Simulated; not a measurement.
**Computed properties of Sr2BN2Br (R-3m)**

All numbers come from a plane-wave code. (Simulation; no magnetic order is allowed.)

A 6-atom cell of Sr2BN2Br (R-3m) from a materials database, relaxed with r2SCAN. Sr is surrounded by 3 N at 2.52 Å and 3 Br at 3.29 Å; B is surrounded by 2 N at 1.34 Å; Br is surrounded by 6 Sr at 3.29 Å; N is surrounded by 1 B at 1.34 Å and 3 Sr at 2.52 Å.

Space group R-3m:H (No. 166). a = 4.121 Å, b = 4.121 Å, c = 26.591 Å, α = 90.00°, β = 90.00°, γ = 120.00°

| atom | site | symmetry | x | y | z |
| --- | --- | --- | --- | --- | --- |
| Sr | 6c | 3m | 0.0000 | 0.0000 | 0.2480 |
| B | 3b | -3m | 0.3333 | 0.6667 | 0.1667 |
| Br | 3a | -3m | 0.0000 | 0.0000 | 0.0000 |
| N | 6c | 3m | 0.3333 | 0.6667 | 0.1162 |

Relaxed lattice by functional, symmetry kept:
```csv
functional,k mesh,a (Å),c (Å),volume (Å³/atom)
PBE,6×6×6,4.137,26.880,22.14
r2SCAN,6×6×6,4.121,26.591,21.73
PBEsol,6×6×6,4.079,26.397,21.13
LDA,6×6×6,4.026,26.034,20.30
```

On this one geometry the levels give:
```json
{"level": "LDA", "k mesh": "8×8×8", "gap (eV)": "2.21", "kind": "indirect", "edges": "L → Γ", "least direct gap (eV)": "2.70", "rough cost": "18 core-seconds"}
{"level": "PBE", "k mesh": "8×8×8", "gap (eV)": "2.46", "kind": "indirect", "edges": "L → Γ", "least direct gap (eV)": "2.93", "rough cost": "22 core-seconds"}
{"level": "PBE+SOC", "k mesh": "8×8×8", "gap (eV)": "2.46", "kind": "indirect", "edges": "L → Γ", "least direct gap (eV)": "2.92", "rough cost": "2.6 core-minutes"}
{"level": "r2SCAN", "k mesh": "8×8×8", "gap (eV)": "2.84", "kind": "indirect", "edges": "L → Γ", "least direct gap (eV)": "3.31", "rough cost": "40 core-seconds"}
{"level": "HSE06", "k mesh": "4×4×4", "gap (eV)": "3.54", "kind": "indirect", "edges": "L → Γ", "least direct gap (eV)": "4.02", "rough cost": "5 core-minutes"}
{"level": "DDH-PBE0", "k mesh": "4×4×4", "gap (eV)": "4.46", "kind": "indirect", "edges": "L → Γ", "least direct gap (eV)": "4.96", "rough cost": "7 core-minutes"}
{"level": "PBE0", "k mesh": "4×4×4", "gap (eV)": "4.24", "kind": "indirect", "edges": "L → Γ", "least direct gap (eV)": "4.73", "rough cost": "5 core-minutes"}
{"level": "r2SCAN0", "k mesh": "4×4×4", "gap (eV)": "4.45", "kind": "indirect", "edges": "L → Γ", "least direct gap (eV)": "4.94", "rough cost": "7 core-minutes"}
```
PBE: smearing of 0.02 eV; the others have fixed occupations.
Wave cutoffs: 420 eV, 500 eV (r2SCAN, r2SCAN0).
Costs come from shared machines and give only the order; PBE's includes the band path. The runs had 4 threads of Arm Neoverse V1 (shared host).

HSE06 gives an indirect gap of 3.54 eV, from L to Γ; the least direct gap is 4.02 eV at Γ. Spin-orbit coupling changes the PBE gap by 0.000 eV, to 2.46 eV.

r2SCAN covers 36 % of the step from PBE to HSE06, while HSE06 needs about 7 times r2SCAN's rough cost (on a coarser mesh). For gaps to 0.1 eV, spin-orbit coupling (up to 0.007 eV on PBE's least or direct gap) can be left out. Among these functionals the gap stays indirect.

On the PBEsol cell (a = 4.079 Å, c = 26.397 Å), with PBEsol: All optical modes at Γ are real, from 52 to 1728 cm⁻¹ without the longitudinal term; this says nothing of other wave vectors. With the long-range field the highest mode reaches 1780 cm⁻¹. ε∞: 3.57 along x and y, 3.92 along z. With the ions relaxed, ε⁰ is 7.8 along x and y, 8.0 along z. Born charges, averaged over directions: Sr +2.37, B +0.80, Br -1.29, N -2.13 e.

Only the levels marked +SOC include spin-orbit coupling.
